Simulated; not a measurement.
Nuclear-site quantities of InTe as the cell is scaled

```yaml
crystal:
  lattice:
    - [0.00000, 3.11983, 3.11983]
    - [3.11983, 0.00000, 3.11983]
    - [3.11983, 3.11983, 0.00000]
  atoms:
    - { symbol: In, position: [0.00000, 0.00000, 0.00000] }
    - { symbol: Te, position: [0.50000, 0.50000, 0.50000] }
```

Atom numbers follow the list: In1, Te2.

Conventional cell: a = 6.240 Å, b = 6.240 Å, c = 6.240 Å, α = 90.00°, β = 90.00°, γ = 90.00°. In (atom 1) is surrounded by 6 Te at 3.12 Å. Te (atom 2) has 6 In at 3.12 Å as nearest neighbours.

The cell is the one relaxed in the Materials Project (mp-2597), not relaxed further here; entries there can be hypothetical.

Spin–orbit coupling is left out, though it moves levels of the heavy atoms by tenths of an eV or more.

Theory: DFT, r2SCAN, all-electron PAW with datasets made for the crystal, scalar-relativistic.

Settings: a Γ-centred 9×9×9 k mesh, Fermi–Dirac smearing of 0.08 eV, cutoff 240 eV (chosen by the program for this cell), no spin polarisation.

The contact density is the mean electron density over the nuclear volume; its changes set Mössbauer isomer shifts. Changes below are taken from the unscaled cell, where it is 1.13112e+06 e/Å³ at In1, 1.46608e+06 e/Å³ at Te2.

```tsv
V/V(cell)	P (GPa)	Δρ(0) In1 (e/Å³)	Δρ(0) Te2 (e/Å³)
0.9600	2.0	?	?
1.0000	0.0	0.00	0.00
1.0400	-1.7	?	1.05
```

(1) Fill in "Δρ(0) In1 (e/Å³)" for the row "1.0400".

(2) Give the missing entry: row "0.9600", column "Δρ(0) In1 (e/Å³)".

(3) Give the missing entry: row "0.9600", column "Δρ(0) Te2 (e/Å³)".

The datasets are made afresh for each cell, so very small changes are uncertain. Scalar relativity leaves out the p1/2 density at heavy nuclei.

## Answers

(1) 1.95.

(2) -1.75.

(3) -0.99.

Timing: 3 timed runs behind this (inputs of 2 atoms) took 14 to 23 s of wall time each, on one thread (processor not recorded). The program was a development build.
